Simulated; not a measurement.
# BaS (Fm-3m): further runs, part 2 of 2

Earlier steps stand in the parts before.

## Step 4: Relaxation of cell and atoms, RPBE+D3(BJ)

input.yaml

```yaml
crystal:
  lattice:
    - [0.0, 3.19375, 3.19375]
    - [3.19375, 0.0, 3.19375]
    - [3.19375, 3.19375, 0.0]
  atoms:
    - { symbol: Ba, position: [0.0, 0.0, 0.0] }
    - { symbol: S, position: [0.5, 0.5, 0.5] }
hamiltonian:
  xc: rpbe
  pseudopotentials: { kind: paw }
  dispersion: d3bj
kpoints:
  mp_grid: { grid: [7, 7, 7] }
scf:
  occupations: { method: fermi_dirac, width: 0.05 }
output:
  forces: true
  stress: true
relax:
  f_tol: 0.01
  max_steps: 40
  cell: { stress_tol: 0.05 }
```

Potentials or basis: built-in PAW.

The run is started by

```
dft run input.yaml --threads 2 --pin off --max-ram 5632MiB --backend cpu --events-out ev --progress --plain --runs-dir out
```

What it wrote:

```text
Warning: RAYON_NUM_THREADS=2 ignored (pool sized by the plan → 2); use --threads N
Engine: dft, x86_64-unknown-linux-gnu
Pseudopotentials: kind: paw
Pseudopotential: Ba, paw, valence charge 10, recommended cutoff 420 eV (normal), Ba.paw
Pseudopotential: S, paw, valence charge 6, recommended cutoff 420 eV (normal), S.paw
Functional definition: RPBE
  parameter kappa = 0.804
  parameter beta = 0.06672455060314922
  exchange = rpbe_x(kappa = kappa, mu = beta*pi^2/3)
  correlation = pbe_c(beta = beta)
Crystal: 2 atoms, lattice volume = 65.153 Å³
Basis set: ecut = 420 eV, 1243 PW (Γ), exchange–correlation on 64×64×64 points (8 copies of the dense FFT grid, shifted against one another)
Bands: 12, of which v1, the nominal top of the filled ones, is band 8 counted from 1 (7 counted from 0)
Symmetry: 48 space group operations
Space group: Fm-3m (ITA 225), of the structure as read, at distance tolerance 4.0e-5 Å
k-points: 20 of 343
Non-local potential: Ba, projectors of the file, l = 0: 3, l = 1: 2, l = 2: 2, l = 3: 2
Non-local potential: S, projectors of the file, l = 0: 2, l = 1: 2, l = 2: 2
PAW form: soft (Blöchl's): semilocal exchange-correlation on the pseudo side does not see the compensation charge
PAW frozen core: Ba, regenerated for the run's functional, and the local potential with it (the file was generated under x = pbe(κ = 0.804, μ = 0.2195149727645171), c = pbe(β = 0.06672455060314922))
PAW frozen core: S, regenerated for the run's functional, and the local potential with it (the file was generated under x = pbe(κ = 0.804, μ = 0.2195149727645171), c = pbe(β = 0.06672455060314922))
PAW one-centre angular grid: Ba, 194 points (default); XC on 64 Gauss nodes
PAW one-centre angular grid: S, 110 points (default); XC on 64 Gauss nodes
Initial density: superposition of atomic densities (neutral atoms: chi_scale 0, normalization atom), corrected by the library's trained network
Initial wavefunctions: pseudopotential atomic-orbital guess
Functional: x = rpbe, c = pbe(β = 0.06672455060314922)
SCF iter   1: F=—  HF=-6872.295754 eV  |F-HF|=—  |Δ(HF+E_count)|=         —  Δρ=1.72e-3  dr2=1.76e-3  ethr=1.77e-3  ⟨swp⟩=9.2  Hψ=1992  notcnv=0
preconditioner: auto → none  [insulator: Δε(μ)=2.406 eV  Ē_g=12.055 eV  σ=0.050 eV  W_gap=1.00  n_scr=14 (ndim 8)  ℏωp=17.2 eV  f_vac=0.000  D(μ)=0.00/eV (n_scr^D=0)  ε∞_Penn≈3.0]
SCF iter   2: F=—  HF=-6872.296135 eV  |F-HF|=—  |Δ(HF+E_count)|=   3.81e-4  Δρ=9.50e-4  dr2=4.12e-4  ethr=1.10e-5  ⟨swp⟩=2.4  Hψ=532  notcnv=0
SCF iter   3: F=—  HF=-6872.296244 eV  |F-HF|=—  |Δ(HF+E_count)|=   1.10e-4  Δρ=4.10e-4  dr2=1.59e-4  ethr=2.58e-6  ⟨swp⟩=2.0  Hψ=306  notcnv=0
SCF iter   4: F=—  HF=-6872.296266 eV  |F-HF|=—  |Δ(HF+E_count)|=   2.17e-5  Δρ=8.87e-5  dr2=1.16e-5  ethr=9.91e-7  ⟨swp⟩=2.0  Hψ=300  notcnv=0
SCF iter   5: F=—  HF=-6872.296258 eV  |F-HF|=—  |Δ(HF+E_count)|=   8.44e-6  Δρ=1.31e-5  dr2=1.21e-7  ethr=7.24e-8  ⟨swp⟩=2.0  Hψ=319  notcnv=0
SCF iter   6: F=-6872.296258 eV  HF=-6872.296258 eV  |F-HF|=1.34e-9  |Δ(HF+E_count)|=   1.38e-7  Δρ=8.21e-7  dr2=2.83e-10  ethr=6.25e-10  ⟨swp⟩=4.7  Hψ=849  notcnv=0
SCF 1 converged in 6 iterations: F = -6872.296258 eV  dr2 = 2.83e-10
relax step   1: F+E_penalty+E_count = -6872.29625775 eV  Δ(F+E_penalty+E_count) = +0.000e0 eV  max|allowed force component| = 2.925e-30 eV/Å  Δτ_max = 0.0000 Å  P = -10.774 GPa  Ω = 65.153 Å³  (6 SCF iters, dr2 threshold 1.00e-7 eV, accepted)
Crystal: 2 atoms, lattice volume = 56.081 Å³
[... 35 lines left out ...]
SCF 4 converged in 5 iterations: F = -6872.848487 eV  dr2 = 4.30e-8
relax step   4: F+E_penalty+E_count = -6872.84848674 eV  Δ(F+E_penalty+E_count) = -2.694e-2 eV  max|allowed force component| = 6.837e-30 eV/Å  Δτ_max = 0.0000 Å  P = -0.507 GPa  Ω = 52.263 Å³  energy of the carried Pulay correction = +1.907e-4 eV  (5 SCF iters, dr2 threshold 2.00e-7 eV, accepted)
Crystal: 2 atoms, lattice volume = 51.939 Å³
iter 1 solved again at ethr=6.75e-8 eV; its pass at ethr=3.10e-3 eV (dr2=1.08e-5 eV) is discarded
SCF iter   1: F=—  HF=-6872.849003 eV  |F-HF|=—  |Δ(HF+E_count)|=         —  Δρ=1.19e-4  dr2=8.61e-6  ethr=6.75e-8  ⟨swp⟩=2.6  Hψ=2044  notcnv=0
preconditioner: auto → none  [insulator: Δε(μ)=1.820 eV  Ē_g=12.471 eV  σ=0.050 eV  W_gap=1.00  n_scr=14 (ndim 8)  ℏωp=19.3 eV  f_vac=0.000  D(μ)=0.00/eV (n_scr^D=0)  ε∞_Penn≈3.4]
SCF iter   2: F=—  HF=-6872.849016 eV  |F-HF|=—  |Δ(HF+E_count)|=   1.26e-5  Δρ=6.30e-5  dr2=2.02e-6  ethr=5.38e-8  ⟨swp⟩=2.9  Hψ=404  notcnv=0
SCF iter   3: F=-6872.849019 eV  HF=-6872.849019 eV  |F-HF|=6.39e-8  |Δ(HF+E_count)|=   3.06e-6  Δρ=1.26e-5  dr2=1.33e-7  ethr=1.25e-9  ⟨swp⟩=4.0  Hψ=1045  notcnv=0
SCF 5 converged in 3 iterations: F = -6872.849019 eV  dr2 = 1.33e-7
relax step   5: F+E_penalty+E_count = -6872.84901917 eV  Δ(F+E_penalty+E_count) = -5.324e-4 eV  max|allowed force component| = 5.423e-31 eV/Å  Δτ_max = 0.0000 Å  P = -0.011 GPa  Ω = 51.939 Å³  energy of the carried Pulay correction = +1.961e-4 eV  (3 SCF iters, dr2 threshold 2.00e-7 eV, accepted)
Basis set: ecut = 420 eV, 965 PW (Γ), exchange–correlation on 60×60×60 points (8 copies of the dense FFT grid, shifted against one another)
Initial wavefunctions: pseudopotential atomic-orbital guess (no wavefunctions were taken with the density)
iter 1 solved again at ethr=1.46e-6 eV; its pass at ethr=3.10e-3 eV (dr2=2.34e-4 eV) is discarded
SCF iter   1: F=—  HF=-6872.848686 eV  |F-HF|=—  |Δ(HF+E_count)|=         —  Δρ=8.55e-5  dr2=5.14e-7  ethr=1.46e-6  ⟨swp⟩=2.0  Hψ=2462  notcnv=0
eigensolver tolerance schedule: the retry pair's looser diagonalisation over-reported the residual by 454.84 of it (diagonalisation noise at 0.27 of the residual, at the tolerance the schedule requests for it); recorded, not acted on — ethr = c·dr2/N_el stays at c = 1.0e-1
preconditioner: auto → none  [insulator: Δε(μ)=1.821 eV  Ē_g=12.471 eV  σ=0.050 eV  W_gap=1.00  n_scr=14 (ndim 8)  ℏωp=19.3 eV  f_vac=0.000  D(μ)=0.00/eV (n_scr^D=0)  ε∞_Penn≈3.4]
SCF iter   2: F=—  HF=-6872.848687 eV  |F-HF|=—  |Δ(HF+E_count)|=   1.29e-6  Δρ=4.30e-5  dr2=1.15e-7  ethr=3.21e-9  ⟨swp⟩=2.0  Hψ=399  notcnv=0
SCF iter   3: F=—  HF=-6872.848688 eV  |F-HF|=—  |Δ(HF+E_count)|=   7.10e-7  Δρ=1.44e-5  dr2=3.75e-8  ethr=7.18e-10  ⟨swp⟩=2.0  Hψ=391  notcnv=0
SCF iter   4: F=—  HF=-6872.848688 eV  |F-HF|=—  |Δ(HF+E_count)|=   8.13e-8  Δρ=1.31e-6  dr2=1.03e-9  ethr=2.35e-10  ⟨swp⟩=2.0  Hψ=380  notcnv=0
SCF iter   5: F=—  HF=-6872.848688 eV  |F-HF|=—  |Δ(HF+E_count)|=  7.99e-10  Δρ=3.97e-7  dr2=1.39e-10  ethr=6.46e-12  ⟨swp⟩=2.0  Hψ=386  notcnv=0
SCF iter   6: F=-6872.848688 eV  HF=-6872.848688 eV  |F-HF|=9.09e-13  |Δ(HF+E_count)|=  1.46e-11  Δρ=6.79e-8  dr2=2.77e-12  ethr=1.00e-12  ⟨swp⟩=6.0  Hψ=1100  notcnv=0
SCF 6 converged in 6 iterations: F = -6872.848688 eV  dr2 = 2.77e-12
relax step   6: F+E_penalty+E_count = -6872.84868781 eV  Δ(F+E_penalty+E_count) = +3.314e-4 eV  max|allowed force component| = 9.039e-31 eV/Å  Δτ_max = 0.0000 Å  P = -0.008 GPa  Ω = 51.939 Å³  stress off target by 8.02e-3 GPa  SCF on the basis re-selected at this cell (its energy is not comparable with the rows above)  (6 SCF iters)
basis re-selected at this cell: Δ(F+E_penalty+E_count) = +3.314e-4 eV, ΔP = +0.003 GPa vs the last step (what re-selecting the basis moved, of the pressure what is left beyond the Pulay correction that the steps carried, after the strain that the cell walked since its last selection, with what the two solves' SCF thresholds leave and, on support functions, any second-order correction that the steps lacked; it is no measure of the basis error at this ecutwfc). The dense FFT grid was sized anew with the basis: this SCF ran on 30×30×30 points, the steps before it on 32×32×32, so part of this shift can come from that change (see relax.cell in the input reference). This SCF's stress stands 8.02e-3 GPa from its target on what of the cell is left free (relax.cell.stress_tol is 5.00e-2 GPa) and its largest allowed force component is 9.04e-31 eV/Å (relax.f_tol is 1.00e-2 eV/Å): within both
SCF converged after 6 iterations
Free energy (F): -6872.848688 eV
Harris-Foulkes:  -6872.848688 eV  (|F-HF|=9.09e-13)
Internal energy: -6872.848688 eV  (E = F + TS)
E sigma→0 (E₀):  -6872.848688 eV
Fermi energy:    9.357203 eV
--- Per-component energies (eV) ---
  E_band       = -7.048537
  E_kinetic    = 285.014966
  E_local      = -315.986646  (includes V_loc(G=0)·N_el)
  E_nonlocal   = 85.312538
  E_hartree    = 103.973649
  E_xc         = -270.437310
  E_vxc        = -229.161635  (∫ρ·V_xc dr)
  E_paw        = -5838.975732  (= ΣΔE_a)
  E_vpaw       = -40.175071  (= ΣTr[D̂ρ^β])
  E_aug_tail   = -0.000000  (compensation charges beyond the density's cutoff)
  E_ewald      = -916.968618
  E_disp       = -4.695018  (pairwise vdW)
  E_core_change = -0.086516  (= ΣΔE_core)
  E_smearing   = -0.000000  (= −TS)
  E_closure    = 0.000000  (closes the sum)
  Σ components = -6872.848688   (vs F -6872.848688, Δ=0.00e0)
--- Forces (eV/Å), atoms counted from 1 ---
  atom   1  Ba    -0.00000000     0.00000000    -0.00000000
  atom   2  S      0.00000000    -0.00000000    -0.00000000
  max |Σ_I F_I| component: 8.22e-31 eV/Å
--- Stress (GPa, compression-positive) ---
       -0.008023      -0.000000      -0.000000
       -0.000000      -0.008023      -0.000000
       -0.000000      -0.000000      -0.008023
  P = ⅓ Tr σ = -0.0080 GPa (-0.080 kbar)
--- Relaxed structure (5 steps of the walk, 5 accepted, 1 SCFs on fresh bases) ---
  F+E_penalty+E_count = -6872.84868781 eV   max|allowed force component| = 9.039e-31 eV/Å   (the final SCF, on the basis selected at the relaxed cell)
  cell:  # Å, volume = 51.9386 Å³
    - [3.5349143449547156e-33, 2.9613295035916907, 2.9613295035916907]
    - [2.9613295035916907, 4.649526982883827e-33, 2.9613295035916907]
    - [2.9613295035916907, 2.9613295035916907, 4.9998338072787984e-33]
  atoms:
    - { symbol: Ba, position: [1.2563143799003853e-35, -1.0050515039203476e-35, -3.015154511760914e-35] }
    - { symbol: S, position: [0.5, 0.5, 0.5] }
```

It took 3.1 s on 2 threads of Intel Xeon Platinum 8488C (Sapphire Rapids), shared host; peak memory 0.4 GiB.

Results:

- Free energy: -6872.8487 eV
- Relaxed volume: 25.97 Å³/atom
- Relaxed cell: a = 4.188 Å, b = 4.188 Å, c = 4.188 Å, α = 60.00°, β = 60.00°, γ = 60.00°
- Space group after relaxing (to 0.05 Å): Fm-3m (No. 225)
- Energy gained by relaxing: 276.2 meV/atom
- Ionic steps: 6
- Pressure after relaxing: 0.0 GPa
- Band gap on the k mesh: 1.82 eV

Step by step:
| step | energy change (eV) | largest force (eV/Å) | volume (Å³) |
| --- | --- | --- | --- |
| 1 | 0.0000 | 0.0000 | 65.15 |
| 2 | -0.4802 | 0.0000 | 56.08 |
| 3 | -0.5253 | 0.0000 | 49.65 |
| 4 | -0.5522 | 0.0000 | 52.26 |
| 5 | -0.5528 | 0.0000 | 51.94 |
| 6 | -0.5524 | 0.0000 | 51.94 |

Final structure:
```cif
data_structure
_symmetry_space_group_name_H-M 'P 1'
_symmetry_Int_Tables_number 1
_cell_length_a 4.1880
_cell_length_b 4.1880
_cell_length_c 4.1880
_cell_angle_alpha 60.000
_cell_angle_beta 60.000
_cell_angle_gamma 60.000
_cell_volume 51.94
loop_
_atom_site_label
_atom_site_type_symbol
_atom_site_fract_x
_atom_site_fract_y
_atom_site_fract_z
_atom_site_occupancy
Ba1 Ba 0.00000 0.00000 0.00000 1
S1 S 0.50000 0.50000 0.50000 1
```

Caveat: the volume moved by over 15 %; odd divisions of the mesh miss points on the zone boundary, where band edges often lie, so the gap on the mesh can be too wide; the plane-wave basis is chosen anew once the cell has moved, so the energies of steps on either side of that aren't comparable; spin-orbit coupling is left out, which moves the levels of the heavy elements; the volume moved by -20 % from the deposited cell, more than functionals usually miss; the PAW data sets come from PBE, with cores solved anew for the run's functional, which leaves a small shift of forces and pressure.

## Step 5: Relaxation of cell and atoms, RPBE+D4

input.yaml: that of step 4 with these lines changed.

```diff
@@ -11,3 +11,3 @@
   pseudopotentials: { kind: paw }
-  dispersion: d3bj
+  dispersion: d4
 kpoints:
```

Potentials or basis: built-in PAW.

The run is started by

```
dft run input.yaml --threads 2 --pin off --max-ram 5632MiB --backend cpu --events-out ev --progress --plain --runs-dir out
```

What it wrote:

```text
Warning: RAYON_NUM_THREADS=2 ignored (pool sized by the plan → 2); use --threads N
[... 9 set-up lines as earlier in the session ...]
Crystal: 2 atoms, lattice volume = 65.153 Å³
Basis set: ecut = 420 eV, 1243 PW (Γ), exchange–correlation on 64×64×64 points (8 copies of the dense FFT grid, shifted against one another)
Bands: 12, of which v1, the nominal top of the filled ones, is band 8 counted from 1 (7 counted from 0)
[... 2 set-up lines as earlier in the session ...]
k-points: 20 of 343
[... 3 set-up lines as earlier in the session ...]
[... 63 lines left out ...]
  E_vxc        = -224.991272  (∫ρ·V_xc dr)
  E_paw        = -5838.449562  (= ΣΔE_a)
  E_vpaw       = -39.719424  (= ΣTr[D̂ρ^β])
  E_aug_tail   = 0.000000  (compensation charges beyond the density's cutoff)
  E_ewald      = -847.105797
  E_disp       = -0.774852  (pairwise vdW)
  E_core_change = -0.086516  (= ΣΔE_core)
  E_smearing   = -0.000000  (= −TS)
  E_closure    = -0.000000  (closes the sum)
  Σ components = -6869.726262   (vs F -6869.726262, Δ=0.00e0)
--- Forces (eV/Å), atoms counted from 1 ---
  atom   1  Ba    -0.00000000     0.00000000    -0.00000000
  atom   2  S      0.00000000    -0.00000000    -0.00000000
  max |Σ_I F_I| component: 2.55e-29 eV/Å
--- Stress (GPa, compression-positive) ---
       -0.001666      -0.000000      -0.000000
       -0.000000      -0.001666      -0.000000
       -0.000000      -0.000000      -0.001666
  P = ⅓ Tr σ = -0.0017 GPa (-0.017 kbar)
--- Relaxed structure (3 steps of the walk, 3 accepted, 1 SCFs on fresh bases) ---
  F+E_penalty+E_count = -6869.72626217 eV   max|allowed force component| = 1.459e-29 eV/Å   (the final SCF, on the basis selected at the relaxed cell)
  cell:  # Å, volume = 65.8780 Å³
    - [-1.019074406579118e-34, 3.2055573618625575, 3.2055573618625575]
    - [3.2055573618625575, -1.5286116098686772e-34, 3.2055573618625575]
    - [3.2055573618625575, 3.2055573618625575, -2.292917414803016e-34]
  atoms:
    - { symbol: Ba, position: [7.85196487413152e-37, 2.3555894623102984e-36, 2.669668057307096e-36] }
    - { symbol: S, position: [0.49999999999999994, 0.49999999999999994, 0.49999999999999994] }
```

Wall time 2.9 s (2 threads of Intel Xeon Platinum 8488C (Sapphire Rapids), shared host); peak memory 0.4 GiB.

Results:

* Free energy: -6869.7263 eV
* Relaxed volume: 32.94 Å³/atom
* Relaxed cell: a = 4.533 Å, b = 4.533 Å, c = 4.533 Å, α = 60.00°, β = 60.00°, γ = 60.00°
* Space group after relaxing (to 0.05 Å): Fm-3m (No. 225)
* Energy gained by relaxing: 0.5 meV/atom
* Ionic steps: 4
* Pressure after relaxing: 0.0 GPa
* Band gap on the k mesh: 2.43 eV

Step by step:
```csv
step,energy change (eV),largest force (eV/Å),volume (Å³)
1,0.0000,0.0000,65.15
2,-0.0010,0.0000,66.04
3,-0.0010,0.0000,65.88
4,-0.0010,0.0000,65.88
```

Final structure:
```cif
data_structure
_symmetry_space_group_name_H-M 'P 1'
_symmetry_Int_Tables_number 1
_cell_length_a 4.5333
_cell_length_b 4.5333
_cell_length_c 4.5333
_cell_angle_alpha 60.000
_cell_angle_beta 60.000
_cell_angle_gamma 60.000
_cell_volume 65.88
loop_
_atom_site_label
_atom_site_type_symbol
_atom_site_fract_x
_atom_site_fract_y
_atom_site_fract_z
_atom_site_occupancy
Ba1 Ba 0.00000 0.00000 0.00000 1
S1 S 0.50000 0.50000 0.50000 1
```

Caveat: odd divisions of the mesh miss points on the zone boundary, where band edges often lie, so the gap on the mesh can be too wide; the plane-wave basis is chosen anew once the cell has moved, so the energies of steps on either side of that aren't comparable; spin-orbit coupling is left out, which moves the levels of the heavy elements; the PAW data sets come from PBE, with cores solved anew for the run's functional, which leaves a small shift of forces and pressure. Zero-point motion and thermal expansion aren't in these numbers.

## Step 6: Overview

```csv
level,gap on the mesh (eV),pressure (GPa),relaxed volume (Å³/atom)
PBEsol+D3(BJ),2.03,0.0,30.63
PBEsol+D4,2.07,0.0,31.21
RPBE+D3(BJ),1.82,0.0,25.97
RPBE+D4,2.43,0.0,32.94
```

Alike in all rows: task relaxation of cell and atoms; potentials or basis built-in PAW; no spin polarisation; cell relaxed; k mesh 7 × 7 × 7; cutoff (eV) 420; smearing fermi-dirac 0.05 eV.

Caveats: odd divisions of the mesh miss points on the zone boundary, where band edges often lie, so the gap on the mesh can be too wide; the plane-wave basis is chosen anew once the cell has moved, so the energies of steps on either side of that aren't comparable; spin-orbit coupling is left out, which moves the levels of the heavy elements; the PAW data sets come from PBE, with cores solved anew for the run's functional, which leaves a small shift of forces and pressure; the volume moved by over 15 % (some runs); the volume moved by -20 % from the deposited cell, more than functionals usually miss (some runs).

Total energies depend on the potentials used, so only differences within one code and one set of settings carry meaning.
